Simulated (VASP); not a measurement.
## HfPbO3: band structure with r2SCAN

Crystal: HfPbO3.

```
CELL_PARAMETERS angstrom
4.15548 0.00000 0.00000
0.00000 4.15548 0.00000
0.00000 0.00000 4.15548
ATOMIC_POSITIONS crystal
Pb 0.00000 0.00000 0.00000
Hf 0.50000 0.50000 0.50000
O 0.50000 0.50000 0.00000
O 0.50000 0.00000 0.50000
O 0.00000 0.50000 0.50000
```

The cell comes from a database or a generator and needn't be the stable form of this composition.

```
Program                : VASP 6.6.1
Task                   : band structure
Functional             : r2SCAN
Potentials or basis    : VASP PAW PBE potentials, release 64 (Pb_d, Hf_pv, O)
Cutoff                 : 520 eV
k mesh                 : 8 × 8 × 8
Occupations            : gaussian, width 0.02 eV
Spin                   : no spin polarisation
Ladder                 : gaps
Further INCAR settings : ALGO = Normal; EDIFF = 1e-06; NBANDS = 29
```

* Pressure: -4.7 GPa
* Band gap on the k mesh: 2.88 eV, indirect (least direct gap 2.92 eV)
* Band gap along the path: 2.87 eV, indirect (least direct gap 2.92 eV)

Levels at the corners of the path, in eV from the valence-band top:
```tsv
point	band 17	band 18	band 19	band 20	band 21	band 22	band 23	band 24	band 25	band 26
Γ	-1.01	-1.01	-0.54	-0.54	-0.54	4.73	4.73	4.73	6.99	6.99
X	-1.79	-1.24	-0.55	-0.55	-0.05	2.87	4.78	5.71	5.71	7.67
X	-1.79	-1.24	-0.55	-0.55	-0.05	2.87	4.78	5.71	5.71	7.67
M	-2.02	-2.02	-1.55	-1.13	0.00	4.88	4.93	4.93	7.01	7.01
M	-2.02	-2.02	-1.55	-1.13	0.00	4.88	4.93	4.93	7.01	7.01
Γ	-1.01	-1.01	-0.54	-0.54	-0.54	4.73	4.73	4.73	6.99	6.99
Γ	-1.01	-1.01	-0.54	-0.54	-0.54	4.73	4.73	4.73	6.99	6.99
R	-3.95	-3.95	-0.02	-0.02	-0.02	6.23	6.23	6.23	8.49	8.49
R	-3.95	-3.95	-0.02	-0.02	-0.02	6.23	6.23	6.23	8.49	8.49
X	-1.79	-1.24	-0.55	-0.55	-0.05	2.87	4.78	5.71	5.71	7.67
M	-2.02	-2.02	-1.55	-1.13	0.00	4.88	4.93	4.93	7.01	7.01
R	-3.95	-3.95	-0.02	-0.02	-0.02	6.23	6.23	6.23	8.49	8.49
```

It took 3.1 min on 2 MPI ranks on Intel(R) Xeon(R) Platinum 8488C (Sapphire Rapids) (shared host), peak memory 0.24 GiB a rank.

Caveat: the PAW data sets were made with another functional, which shifts forces and pressure a little; spin-orbit coupling is left out, which as a rule narrows the gap of such compounds by several tenths of an eV. r2SCAN opens gaps a little over a GGA but as a rule still falls short of measured ones.
